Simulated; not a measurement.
I need a single point from a YAML input of GaPt3, space group P4/mbm. Use the program, Python API. Settings: PBE, PAW, the default cutoff (420 eV here), Gaussian smearing of 0.1 eV.

Contents of `input.yaml`:
```yaml
crystal:
  lattice:
    - [5.58585, 0.0, 0.0]
    - [0.0, 5.58585, 0.0]
    - [0.0, 0.0, 3.93755]
  atoms:
    - { symbol: Ga, position: [0.0, 0.5, 0.5] }
    - { symbol: Ga, position: [0.5, 0.0, 0.5] }
    - { symbol: Pt, position: [0.762549, 0.262549, 0.0] }
    - { symbol: Pt, position: [0.237451, 0.737451, 0.0] }
    - { symbol: Pt, position: [0.262549, 0.237451, 0.0] }
    - { symbol: Pt, position: [0.737451, 0.762549, 0.0] }
    - { symbol: Pt, position: [0.5, 0.5, 0.5] }
    - { symbol: Pt, position: [0.0, 0.0, 0.5] }
kpoints:
  mp_grid: { kspacing: 0.3 }
hamiltonian:
  xc: pbe
scf:
  occupations: { method: gaussian, width: 0.1 }
output:
  stress: true
  eigenvalues: true
```

`run_yaml_run.py`
```python
# -*- coding: utf-8 -*-
"""Run a YAML input for GaPt3 from Python."""

import warnings

import dft


def main():
    warnings.simplefilter("ignore", dft.DeckWarning)

    planned = dft.Session.from_deck("input.yaml").plan(threads=1, pin="off")
    result = planned.execute()
    summary = result.report

    print(f"free energy      {summary['free_energy_ev']:.5f} eV")
    print(f"per atom         {summary['free_energy_ev'] / len(result.lattice.sites):.5f} eV")
    print(f"SCF iterations   {summary['n_iterations']}  (converged: {summary['converged']})")

    gap = None if "band_edges_ev" not in summary else summary["band_edges_ev"][1] - summary["band_edges_ev"][0]
    print("gap on the k mesh:", "withheld (metal, or smearing too wide to tell)" if gap is None else f"{gap:.3f} eV")
    print("lowest empty less highest filled band, by band count:", round(summary["gap_by_band_count_ev"], 3), "eV")


if __name__ == "__main__":
    main()
```

Running `python run_yaml_run.py` prints:
```text
free energy      -82707.58836 eV
per atom         -10338.44854 eV
SCF iterations   7  (converged: True)
gap on the k mesh: withheld (metal, or smearing too wide to tell)
lowest empty less highest filled band, by band count: -1.439 eV
```

Caveats:
- Total energies depend on the potentials; only differences at equal settings carry meaning.
- A gap by band count of zero or less means overlapping bands, a metal.
- This cell is a computed structure, which may not be the phase found in nature.
- Gaps and levels are Kohn-Sham values on a finite set of k-points, without spin-orbit coupling.
- Timing: 7.1 s on 1 thread of Intel(R) Xeon(R) 6975P-C (Granite Rapids), with other jobs on the host, peak memory 0.53 GiB.

(A comment or docstring line of the script was reworded after the run, the code is as it ran; lines on the test bed's own set-up are left out of the output.)
